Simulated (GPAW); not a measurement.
SnTe:

```
Te Sn
1.0
     0.00000    3.15085    3.15085
     3.15085    0.00000    3.15085
     3.15085    3.15085    0.00000
Te Sn
1 1
Direct
  0.50000 0.50000 0.50000
  0.00000 0.00000 0.00000
```

* Program: GPAW 26.7.0
* Task: relaxation of cell and atoms
* Functional: PBEsol
* Dispersion: D4
* Potentials or basis: PAW data sets generated in the run's folder for this functional
* Cutoff: 600 eV
* Basis: pw
* k mesh: 7 × 7 × 7
* Occupations: fermi-dirac, width 0.05 eV
* Spin: no spin polarisation

At the start: pressure -1.9 GPa; volume 31.28 Å³/atom.

**Question.** How do energy, volume and symmetry change on relaxing?

**Answer.** Over 3 steps the energy falls by 7.4 meV/atom and the volume is 29.98 Å³/atom (-4.1 %); space group Fm-3m (No. 225, to 0.05 Å).

The path:
```
step  energy change (eV)  largest force (eV/Å)  pressure (GPa)  volume (Å³)
   1              0.0000                0.0000           -1.87        62.56
   2             -0.0051                0.0000           -1.53        62.08
   3             -0.0148                0.0000            0.09        59.97
```

Final structure:
```
Te Sn
1.0
     0.00000    3.10671    3.10671
     3.10671    0.00000    3.10671
     3.10671    3.10671    0.00000
Te Sn
1 1
Direct
  0.50000 0.50000 0.50000
  0.00000 0.00000 0.00000
```

Caveat: the real-space grid changes only in steps as the cell moves.

Cost: the PBEsol+D4 cell relaxation behind this (2 atoms in its input) needed 2.2 min of wall time on one thread of Intel Xeon Platinum 8375C (Ice Lake). The host was shared with other jobs, which can slow a run.
